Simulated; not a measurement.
Computed with DFT PBE, scalar-relativistic, plane waves, PAW. All cells share a 420 eV cutoff and Γ-centred k meshes spaced about 0.3 Å⁻¹ or finer (0.25 for metals, 2π included). No spin polarisation.

#1 is a structure of BBr3 on record, a cell as deposited in COD. #2 is the lowest cell that a search over 35 trial structures found without seeing #1, relaxed at this level.

#1. Space group P6_3/m (No. 176), hexagonal, a = 6.430 Å, c = 6.847 Å. B has 3 Br at 1.90 Å; Br is surrounded by 1 B at 1.90 Å.

#2. Space group P6_3/m (No. 176), hexagonal, a = 7.049 Å, c = 7.922 Å. Around B lie 3 Br at 1.91 Å; around Br lies 1 B at 1.91 Å.

Question: Did the search find #1's structure, and how do the energies compare once #1 is relaxed?

Answer: #1 relaxes into the same structure; its volume changes by 41.0 % to 43.22 Å³/atom. So large a change with the same bonds points to a soft framework or weak contacts, which PBE without dispersion leaves too open. The two are level, and the search found it.

Weakly bound directions are ill-defined at this level, which has no dispersion term. Some candidate types were left out of the draw beforehand, so a known form may be missing.

Cost: 5 of the runs behind this (PBE cell relaxation; inputs of 8 atoms) needed 31 s to 2.6 min of wall time each (median 32 s), on one thread of Arm Neoverse V1. Launch command: `dft run input.yaml --threads 1 --pin off --max-ram 2560MiB --backend cpu --events-out ev --progress --plain --runs-dir out`. The hosts were shared, and the program was a development build.
